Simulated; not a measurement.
Input and command of a calculation (plane waves; scalar-relativistic PAW potentials unless the input names others):

```yaml
crystal:
  lattice:
    - [-1.9660147734, 1.9660147734, 1.9192048979]
    - [1.9660147734, -1.9660147734, 1.9192048979]
    - [1.9660147734, 1.9660147734, -1.9192048979]
  atoms:
    - { symbol: Xx, position: [0.0, 0.0, 0.0] }
basis:
  ecutwfc: 420
kpoints:
  mp_grid: { grid: [22, 22, 22] }
hamiltonian:
  xc: pbesol
scf:
  occupations: { method: gaussian, width: 0.15 }
  max_iter: 50
output:
  forces: true
  eigenvalues: true
  stress: true
```

```bash
dft run input.yaml --threads 2 --pin off --max-ram 5120MiB --backend cpu --events-out ev --progress --plain --runs-dir out
```

Question: Will this input run?

Answer: The program refuses it, because of an unknown element (crystal.atoms[0].symbol: "Sn" → "Xx"). With the sound run's settings it is accepted.

Abridged log:
```
Error: YAML parse error: error: line 7 column 17: `Xx` is not an element symbol (H … Og, case-exact)
 --> <input>:7:17
  |
5 |     - [1.9660147734, 1.9660147734, -1.9192048979]
6 |   atoms:
7 |     - { symbol: Xx, position: [0.0, 0.0, 0.0] }
  |                 ^ `Xx` is not an element symbol (H … Og, case-exact)
8 | basis:
9 |   ecutwfc: 420
  |
```